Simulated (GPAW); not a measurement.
# BaFeO3 (Pm-3m) in GPAW: notebook

One crystal, BaFeO3, is run at these levels: PBEsol; tasks: band structure.

Everything below comes from runs of GPAW 26.7.0. Logs are shortened: lines on timing, memory, paths and dates and some standing lists are left out, and cuts for length are marked. The log counts tension as positive stress, the text compression.

### Step 1. The structure

It takes space group Pm-3m (No. 221, cubic). The conventional cell has a = 4.020 Å, b = 4.020 Å, c = 4.020 Å, α = 90.00°, β = 90.00°, γ = 90.00°. Ba (site symmetry m-3m) is surrounded by 12 O at 2.84 Å. Fe (site symmetry m-3m) is surrounded by 6 O at 2.01 Å. Around O (site symmetry 4/mmm) lie 2 Fe at 2.01 Å.

### Step 2. Band structure, PBEsol, collinear spin, ferromagnetic start

Contents of run.py:

```python
from ase import Atoms
from ase.dft.bandgap import bandgap
from ase.io import write
from ase.units import GPa
from gpaw import GPAW, PW, setup_paths

setup_paths.insert(0, '.')

atoms = Atoms(['Ba', 'Fe', 'O', 'O', 'O'],
              cell=[[4.02, 0.0, 0.0],
                    [0.0, 4.02, 0.0],
                    [0.0, 0.0, 4.02]],
              scaled_positions=[[0.0, 0.0, 0.0],
                                [0.5, 0.5, 0.5],
                                [0.5, 0.0, 0.5],
                                [0.0, 0.5, 0.5],
                                [0.5, 0.5, 0.0]],
              pbc=True)
atoms.set_initial_magnetic_moments([0.0, 3.0, 0.0, 0.0, 0.0])

calc = GPAW(mode=PW(800),
            xc='PBEsol',
            kpts={'size': (7, 7, 7), 'gamma': True},
            occupations={'name': 'fermi-dirac', 'width': 0.05},
            nbands=33,
            convergence={'density': 1e-05, 'energy': 1e-05},
            maxiter=150,
            txt='gpaw.txt')
atoms.calc = calc
energy = atoms.get_potential_energy()
forces = atoms.get_forces()
stress = atoms.get_stress()
calc.write('gs.gpw')
write('result.traj', atoms)
print(f'Energy: {energy:.6f} eV')
print('Forces (eV/A):')
print(forces.round(4))
print('Stress (GPa):', (stress / GPa).round(3))
print('Moments:', calc.get_magnetic_moments().round(3))
print('Fermi level:', round(calc.get_fermi_level(), 4), 'eV')
print(f'Gap: {bandgap(calc)[0]:.4f} eV, direct: {bandgap(calc, direct=True)[0]:.4f} eV')

path = atoms.cell.bandpath('GXMGRX,MR', npoints=60, eps=1e-4)
bs_calc = calc.fixed_density(kpts=path, symmetry='off', nbands=49,
                             convergence={'bands': 'CBM+6.0', 'eigenstates': 1e-6}, txt='bands.txt')
bs = bs_calc.band_structure()
bs.write('bs.json')
print(f'Gap on the path: {bandgap(bs_calc)[0]:.4f} eV')
```

Potentials or basis: PAW data sets generated in the run's folder for this functional, pw.

Command:

```bash
$ gpaw-setup -f PBEsol Ba Fe O
$ OMP_NUM_THREADS=1 python run.py
```

gpaw.txt:

```text
__  _  _
 | _ |_)|_||  |
 |__||  | ||/\| - 26.7.0

Input parameters:
  mode=PW(ecut=800.0),
  convergence={'density': 1e-05, 'energy': 1e-05},
  kpts=MonkhorstPack(size=(7, 7, 7), gamma=True),
  maxiter=150,
  nbands=33,
  occupations=Occupations(name='fermi-dirac', width=0.05),
  xc=XC(name='PBEsol')

Diagonalizing LCAO Hamiltonian
Converting LCAO to pw mode
   .---------.
  /|         |
 * |         |
 | |         |
 |O|   Fe    |
 | .--O------.
 |/    O    /
 Ba--------*

Atoms  # Å, Bohr magnetons
|   | symbol |        x |        y |        z |    initial magnetic moments |
|---|--------|----------|----------|----------|-----------------------------|
| 0 |     Ba | 0.000000 | 0.000000 | 0.000000 | ( 0.0000,  0.0000,  0.0000) |
| 1 |     Fe | 2.010000 | 2.010000 | 2.010000 | ( 0.0000,  0.0000,  3.0000) |
| 2 |      O | 2.010000 | 0.000000 | 2.010000 | ( 0.0000,  0.0000,  0.0000) |
| 3 |      O | 0.000000 | 2.010000 | 2.010000 | ( 0.0000,  0.0000,  0.0000) |
| 4 |      O | 2.010000 | 2.010000 | 0.000000 | ( 0.0000,  0.0000,  0.0000) |

Unit cell  # Å
| periodic |        x |        y |        z |  lengths |    angles |
|----------|----------|----------|----------|----------|-----------|
|      yes | 4.020000 | 0.000000 | 0.000000 | 4.020000 | 90.000000 |
|      yes | 0.000000 | 4.020000 | 0.000000 | 4.020000 | 90.000000 |
|      yes | 0.000000 | 0.000000 | 4.020000 | 4.020000 | 90.000000 |

Number of symmetries: 48
Symmetry operations  # r_c * U_cc + t_c -> r_c
|    | kind |            matrix            |
|----|------|------------------------------|
|  0 |  E   |  1, 0, 0,  0, 1, 0,  0, 0, 1 |
|  1 |  σ   |  1, 0, 0,  0, 1, 0,  0, 0,-1 |
|  2 |  σ   |  1, 0, 0,  0, 0, 1,  0, 1, 0 |
|  3 |  C4  |  1, 0, 0,  0, 0, 1,  0,-1, 0 |
|  4 |  C4  |  1, 0, 0,  0, 0,-1,  0, 1, 0 |
|  5 |  σ   |  1, 0, 0,  0, 0,-1,  0,-1, 0 |
|  6 |  σ   |  1, 0, 0,  0,-1, 0,  0, 0, 1 |
|  7 |  C2  |  1, 0, 0,  0,-1, 0,  0, 0,-1 |
|  8 |  σ   |  0, 1, 0,  1, 0, 0,  0, 0, 1 |
|  9 |  C2  |  0, 1, 0,  1, 0, 0,  0, 0,-1 |
| 10 |  C3  |  0, 1, 0,  0, 0, 1,  1, 0, 0 |
| 11 |  S6  |  0, 1, 0,  0, 0, 1, -1, 0, 0 |
| 12 |  S6  |  0, 1, 0,  0, 0,-1,  1, 0, 0 |
| 13 |  C3  |  0, 1, 0,  0, 0,-1, -1, 0, 0 |
| 14 |  C4  |  0, 1, 0, -1, 0, 0,  0, 0, 1 |
| 15 |  S4  |  0, 1, 0, -1, 0, 0,  0, 0,-1 |
| 16 |  C3  |  0, 0, 1,  1, 0, 0,  0, 1, 0 |
| 17 |  S6  |  0, 0, 1,  1, 0, 0,  0,-1, 0 |
| 18 |  σ   |  0, 0, 1,  0, 1, 0,  1, 0, 0 |
| 19 |  C4  |  0, 0, 1,  0, 1, 0, -1, 0, 0 |
| 20 |  C2  |  0, 0, 1,  0,-1, 0,  1, 0, 0 |
| 21 |  S4  |  0, 0, 1,  0,-1, 0, -1, 0, 0 |
| 22 |  S6  |  0, 0, 1, -1, 0, 0,  0, 1, 0 |
| 23 |  C3  |  0, 0, 1, -1, 0, 0,  0,-1, 0 |
| 24 |  S6  |  0, 0,-1,  1, 0, 0,  0, 1, 0 |
| 25 |  C3  |  0, 0,-1,  1, 0, 0,  0,-1, 0 |
| 26 |  C4  |  0, 0,-1,  0, 1, 0,  1, 0, 0 |
| 27 |  σ   |  0, 0,-1,  0, 1, 0, -1, 0, 0 |
| 28 |  S4  |  0, 0,-1,  0,-1, 0,  1, 0, 0 |
| 29 |  C2  |  0, 0,-1,  0,-1, 0, -1, 0, 0 |
| 30 |  C3  |  0, 0,-1, -1, 0, 0,  0, 1, 0 |
| 31 |  S6  |  0, 0,-1, -1, 0, 0,  0,-1, 0 |
| 32 |  C4  |  0,-1, 0,  1, 0, 0,  0, 0, 1 |
| 33 |  S4  |  0,-1, 0,  1, 0, 0,  0, 0,-1 |
| 34 |  S6  |  0,-1, 0,  0, 0, 1,  1, 0, 0 |
| 35 |  C3  |  0,-1, 0,  0, 0, 1, -1, 0, 0 |
| 36 |  C3  |  0,-1, 0,  0, 0,-1,  1, 0, 0 |
| 37 |  S6  |  0,-1, 0,  0, 0,-1, -1, 0, 0 |
| 38 |  σ   |  0,-1, 0, -1, 0, 0,  0, 0, 1 |
| 39 |  C2  |  0,-1, 0, -1, 0, 0,  0, 0,-1 |
| 40 |  σ   | -1, 0, 0,  0, 1, 0,  0, 0, 1 |
| 41 |  C2  | -1, 0, 0,  0, 1, 0,  0, 0,-1 |
| 42 |  C2  | -1, 0, 0,  0, 0, 1,  0, 1, 0 |
| 43 |  S4  | -1, 0, 0,  0, 0, 1,  0,-1, 0 |
| 44 |  S4  | -1, 0, 0,  0, 0,-1,  0, 1, 0 |
| 45 |  C2  | -1, 0, 0,  0, 0,-1,  0,-1, 0 |
| 46 |  C2  | -1, 0, 0,  0,-1, 0,  0, 0, 1 |
| 47 |  i   | -1, 0, 0,  0,-1, 0,  0, 0,-1 |

BZ-sampling:
  Number of BZ points: 343
  Number of IBZ points: 20

  Monkhorst-Pack size: [7, 7, 7]
  Monkhorst-Pack shift: [0, 0, 0]

K-points  # in reciprocal-cell coordinates
|     |                                coordinates |     weight |
|-----|--------------------------------------------|------------|
|   0 | (  0.00000000,   0.00000000,   0.00000000) | 0.00291545 |
|   1 | (  0.14285714,   0.00000000,   0.00000000) | 0.01749271 |
|   2 | (  0.14285714,   0.14285714,   0.00000000) | 0.03498542 |
|   3 | (  0.14285714,   0.14285714,   0.14285714) | 0.02332362 |
|   4 | (  0.28571429,   0.00000000,   0.00000000) | 0.01749271 |
|   5 | (  0.28571429,   0.14285714,   0.00000000) | 0.06997085 |
|   6 | (  0.28571429,   0.14285714,   0.14285714) | 0.06997085 |
|   7 | (  0.28571429,   0.28571429,   0.00000000) | 0.03498542 |
|   8 | (  0.28571429,   0.28571429,   0.14285714) | 0.06997085 |
|   9 | (  0.28571429,   0.28571429,   0.28571429) | 0.02332362 |
| ... |                                            |            |
|  19 | (  0.42857143,   0.42857143,   0.42857143) | 0.02332362 |

Plane wave coefficients: 3362
Cutoff: 800.0 eV

Spin-components: 2 (collinear spins)
Bands:           33
Projectors:      27
Spin-degeneracy: 1
Datatype:        complex128

Parallelization:
  kpt:    1
  domain: 1
  band:   1

Density:
  Valence electrons: 36.0
  Components: 2
  Grid points: [27 27 27]
  Charge: 0.0  # |e|

Potential:
  Grid points: [27 27 27]

species:
  Ba:
    name:    Barium
    Z:       56.0
    valence: 10
    core:    46
    charge:  0.0  # [|e|]
    compensation charges:
      type: gauss
      rc: 0.37  # [Å]
      lmax: 2
    cutoffs:
      filter: 2.06  # [Å]
      core: 2.33  # [Å]
    projectors
    | kind |    occ | energy [eV] | rcut [Å] |
    |------|--------|-------------|----------|
    |   5s |  2.000 |     -33.673 |    1.164 |
    |   6s |  2.000 |      -3.245 |    1.164 |
    |   5p |  6.000 |     -18.749 |    1.164 |
    |    p |        |       0.000 |    1.164 |
    |    d |        |       0.000 |    1.164 |
    |    d |        |      27.211 |    1.164 |

    Using partial waves for Ba as LCAO basis

  Fe:
    name:    Iron
    Z:       26.0
    valence: 8
    core:    18
    charge:  0.0  # [|e|]
    compensation charges:
      type: gauss
      rc: 0.33  # [Å]
      lmax: 2
    cutoffs:
      filter: 2.06  # [Å]
      core: 2.67  # [Å]
    projectors
    | kind |    occ | energy [eV] | rcut [Å] |
    |------|--------|-------------|----------|
    |   4s |  2.000 |      -5.310 |    1.164 |
    |   4p |  0.000 |      -1.300 |    1.058 |
    |   3d |  6.000 |      -7.529 |    1.058 |
    |    s |        |      21.902 |    1.164 |
    |    p |        |      25.911 |    1.058 |
    |    d |        |      19.682 |    1.058 |

    Using partial waves for Fe as LCAO basis

  O:
    name:    Oxygen
    Z:       8.0
    valence: 6
    core:    2
    charge:  0.0  # [|e|]
    compensation charges:
      type: gauss
      rc: 0.21  # [Å]
      lmax: 2
    cutoffs:
      filter: 1.17  # [Å]
      core: 0.83  # [Å]
    projectors
    | kind |    occ | energy [eV] | rcut [Å] |
    |------|--------|-------------|----------|
    |   2s |  2.000 |     -23.808 |    0.688 |
    |   2p |  4.000 |      -8.972 |    0.598 |
    |    s |        |       3.404 |    0.688 |
    |    p |        |      18.239 |    0.598 |
    |    d |        |       0.000 |    0.619 |

    Using partial waves for O as LCAO basis

Reference energy: -261879.778437  # eV

eigensolver:
  PPCG
  Converge bands: occupied
  niter=2

density mixing:
  MSR1-Mixer
  Pratt-step length: 0.05
  Maximum mixing coefficient: 0.75
  Old densities: 10
  SVD Regularization: 0.005
  Good broyden scale: 1.0
  Trust region scale: 1.0
  Backstep threshold: 4.0
  History deletion threshold: 6.0
  Fourier metric: weight=20.0, sigma=0.015

occupation numbers:
  Fermi-Dirac:
    width: 0.0500  # eV

poisson solver:
  ecut: 6400.0  # eV

xc functional:
  name: PBEsol with 2 nearest neighbor stencil

convergence criteria:
- Maximum integral of absolute [dens]ity change: 1e-05 electrons / valence electron
- Maximum [total energy] change in last 3 cyles: 1e-05 eV / valence electron
- Maximum integral of absolute [eigenst]ate change: 4e-08 eV^2 / valence electron
maximum number of iterations: 150

SCF iterations
|iter     | |      energy | eigst |  dens |  magmom |
|---------|-|-------------|-------|-------|---------|
|iter:   1| |  -41.755416 | +0.30 |       |  +3.0098|
|iter:   2| |  -39.743246 | -1.67 | -0.78 |  +3.0591|
|iter:   3| |  -38.660948 | -0.98 | -0.86 |  +3.3650|
|iter:   4| |  -37.920274 | -1.64 | -0.91 |  +3.3394|
|iter:   5| |  -37.733717 | -2.40 | -1.20 |  +3.5055|
|iter:   6| |  -37.770923 | -2.66 | -1.52 |  +3.8399|
|iter:   7| |  -37.768054 | -4.10 | -2.15 |  +3.8427|
|iter:   8| |  -37.768617 | -4.74 | -2.56 |  +3.8543|
|iter:   9| |  -37.768548 | -5.58 | -2.82 |  +3.8596|
|iter:  10| |  -37.768541c| -6.47 | -3.37 |  +3.8608|
|iter:  11| |  -37.768541c| -7.70c| -4.24 |  +3.8607|
|iter:  12| |  -37.768541c| -8.23c| -4.82 |  +3.8608|
|iter:  13| |  -37.768541c| -8.65c| -5.01c|  +3.8609|

Converged in 13 steps
Energy contributions relative to reference atoms: (reference = -261879.778437)

Energy contributions:
  Kinetic:          15.874137
  Coulomb:         -17.753197
  Zero:              0.787095
  External:          0.000000
  Xc:              -36.674550
  Entropy:          -0.004050
  Spinorbit:         0.000000
  ----------------------------
  Free energy:     -37.770566
  Extrapolated:    -37.768541

dipole moment: (-35.585749, -35.585749, -35.585749)  # |e|*Ang

Total magnetic moment: (0.000000, 0.000000, 3.860883)

Local magnetic moments
|        x |        y |        z |
|----------|----------|----------|
| 0.000000 | 0.000000 | 0.011361 |  # Ba   0
| 0.000000 | 0.000000 | 3.129404 |  # Fe   1
| 0.000000 | 0.000000 | 0.129874 |  # O    2
| 0.000000 | 0.000000 | 0.129874 |  # O    3
| 0.000000 | 0.000000 | 0.129874 |  # O    4

Fermi level: 7.171
Eigenvalues  # (at kpt = [0.000, 0.000, 0.000])
| band index |      eig [eV] | occ [0-1] |      eig [eV] | occ [0-1] |
|------------|---------------|-----------|---------------|-----------|
|          0 |       -17.810 |     1.000 |       -17.793 |     1.000 |
|        ... |               |           |               |           |
|         12 |         3.626 |     1.000 |         5.936 |     1.000 |
|         13 |         4.685 |     1.000 |         6.739 |     1.000 |
|         14 |         4.685 |     1.000 |         6.739 |     1.000 |
|         15 |         5.527 |     1.000 |         6.739 |     1.000 |
|         16 |         5.527 |     1.000 |         6.878 |     0.997 |
|         17 |         5.527 |     1.000 |         6.878 |     0.997 |
[... 8 lines left out ...]
|         26 |        14.910 |     0.000 |        15.078 |     0.000 |
|         27 |        17.149 |     0.000 |        17.902 |     0.000 |
|        ... |               |           |               |           |
|         32 |        25.565 |     0.000 |        26.098 |     0.000 |

No gap
No difference between direct/indirect transitions

Forces  # eV/Ang
|        x |        y |        z |
|----------|----------|----------|
| -0.00000 | -0.00000 | -0.00000 |  # Ba   0
|  0.00000 |  0.00000 |  0.00000 |  # Fe   1
|  0.00000 | -0.00000 | -0.00000 |  # O    2
| -0.00000 | -0.00000 |  0.00000 |  # O    3
| -0.00000 | -0.00000 | -0.00000 |  # O    4

Stress tensor  # eV/Ang^3
|        x |        y |        z |
|----------|----------|----------|
| 0.065262 | 0.000000 | 0.000000 |
| 0.000000 | 0.065262 | 0.000000 |
| 0.000000 | 0.000000 | 0.065262 |

# Writing to gs.gpw (mode='')
```

Run time: 5.4 min. Hardware: 1 thread of Intel Xeon Platinum 8259CL at 2.50GHz (Skylake/Cascade Lake), shared host; peak memory 0.69 GiB.

Results:

```yaml
Free_energy: -37.7706 eV
Pressure: -10.5 GPa
Band_gap_along_the_path: none (metal or under the smearing width)
Net_moment: 3.86 μB per cell
Site_moments: Ba +0.01; Fe +3.13; O +0.13 μB
```

Levels at the corners of the path, in eV from the Fermi level:
Spin up:
| point | band 17 | band 18 | band 19 | band 20 | band 21 | band 22 | band 23 | band 24 |
| --- | --- | --- | --- | --- | --- | --- | --- | --- |
| Γ | -1.64 | -1.64 | -0.77 | -0.77 | -0.77 | 4.73 | 4.73 | 5.99 |
| X | -1.45 | -1.45 | -0.80 | -0.80 | -0.06 | 6.63 | 7.19 | 8.00 |
| M | -1.44 | -1.24 | -1.24 | -0.70 | 2.03 | 7.42 | 7.74 | 9.32 |
| Γ | -1.64 | -1.64 | -0.77 | -0.77 | -0.77 | 4.73 | 4.73 | 5.99 |
| R | -0.63 | -0.63 | -0.63 | 2.03 | 2.03 | 6.23 | 6.23 | 6.23 |
| X | -1.45 | -1.45 | -0.80 | -0.80 | -0.06 | 6.63 | 7.19 | 8.00 |
| M | -1.44 | -1.24 | -1.24 | -0.70 | 2.03 | 7.42 | 7.74 | 9.32 |
| R | -0.63 | -0.63 | -0.63 | 2.03 | 2.03 | 6.23 | 6.23 | 6.23 |
Spin down:
```tsv
point	band 13	band 14	band 15	band 16	band 17	band 18	band 19	band 20
Γ	-1.24	-0.43	-0.43	-0.43	-0.29	-0.29	-0.29	0.56
X	-2.18	-2.04	-1.14	-1.14	-0.24	0.56	1.13	1.13
M	-2.91	-1.08	-1.08	-0.26	1.04	1.04	1.17	1.21
Γ	-1.24	-0.43	-0.43	-0.43	-0.29	-0.29	-0.29	0.56
R	-2.70	-0.18	-0.18	-0.18	1.48	1.48	1.48	3.90
X	-2.18	-2.04	-1.14	-1.14	-0.24	0.56	1.13	1.13
M	-2.91	-1.08	-1.08	-0.26	1.04	1.04	1.17	1.21
R	-2.70	-0.18	-0.18	-0.18	1.48	1.48	1.48	3.90
```

Caveat: spin-orbit coupling is left out, which moves the levels of the heavy elements; a cell with one magnetic atom can't hold antiferromagnetic order, which such compounds often take; semilocal functionals often make such compounds metallic where correlation or magnetic order opens a gap, which also shifts bond lengths.

(Continued in part 2 of 2.)
